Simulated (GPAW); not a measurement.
## HgTe (Coloradoite): equation of state with revPBE

HgTe (Coloradoite):

```
CELL_PARAMETERS angstrom
0.00000 3.21450 3.21450
3.21450 0.00000 3.21450
3.21450 3.21450 0.00000
ATOMIC_POSITIONS crystal
Hg 0.00000 0.00000 0.00000
Te 0.25000 0.25000 0.25000
```

* Program: GPAW 26.7.0
* Task: equation of state
* Functional: revPBE
* Potentials or basis: the program's PAW data sets (release 1.2.1) made for this functional
* Cutoff: 600 eV
* Basis: pw
* k mesh: 6 × 6 × 6
* Occupations: fermi-dirac, width 0.05 eV
* Spin: no spin polarisation

```
Equilibrium volume : 38.07 Å³/atom (rough: see the caveat)
Bulk modulus       : 30 GPa (rough)
```

Energy against volume, from the lowest point:
```csv
volume (Å³/atom),energy (meV/atom)
31.223,150.88
31.887,112.62
32.551,80.39
33.215,53.53
33.880,31.52
34.544,13.82
35.208,0.00
```

Run time: 120 s on 1 thread of Arm Neoverse V1, with other jobs on the host, peak memory 0.25 GiB.

Caveat: the minimum lies near or beyond the end of the volumes run. Spin-orbit coupling is left out, which matters for the levels of Hg, Te.
